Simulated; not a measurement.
**BaHCl: reading a single point**

```
CELL_PARAMETERS angstrom
4.37777 0.00000 0.00000
0.00000 4.37777 0.00000
0.00000 0.00000 7.21126
ATOMIC_POSITIONS crystal
Cl 0.25000 0.25000 0.65260
Cl 0.75000 0.75000 0.34740
Ba 0.25000 0.25000 0.20910
Ba 0.75000 0.75000 0.79090
H 0.75000 0.25000 0.00000
H 0.25000 0.75000 0.00000
```

Method: PBE, no spin polarisation; PAW, plane waves to 420 eV, 6×6×4 Γ-centred mesh, gaussian occupations (width 0.0287 eV), atoms fixed.

- Stress: The pressure is 0.9 GPa (compression positive), so with the atoms held at these fractions the cell would first expand.
- Forces: The largest is on Ba3 (and as large on other atoms): 0.09 eV/Å, components (0.00, 0.00, -0.09). It makes 55° with the line to a nearest neighbour, H5 at 2.66 Å.
- Contacts: Ba–H at 2.66 Å: least valence density 0.15 e/Å³ and ELF 0.17 there, a closed-shell (ionic or weak) contact. H–H at 3.10 Å: least valence density 0.05 e/Å³ and ELF 0.05 there, a closed-shell (ionic or weak) contact. Cl–Ba at 3.20 Å: least valence density 0.13 e/Å³ and ELF 0.08 there, a closed-shell (ionic or weak) contact. These are pseudo-fields; inside the PAW spheres they differ from the all-electron ones.
- Electronic structure: The gap is 3.35 eV, direct at the points sampled. A semilocal functional usually gives too small a gap.

Origin: a database entry at a rescaled volume.

Run time: the run behind this (6 atoms in its input) took 34 s on one thread (processor not recorded). The program was a development build.
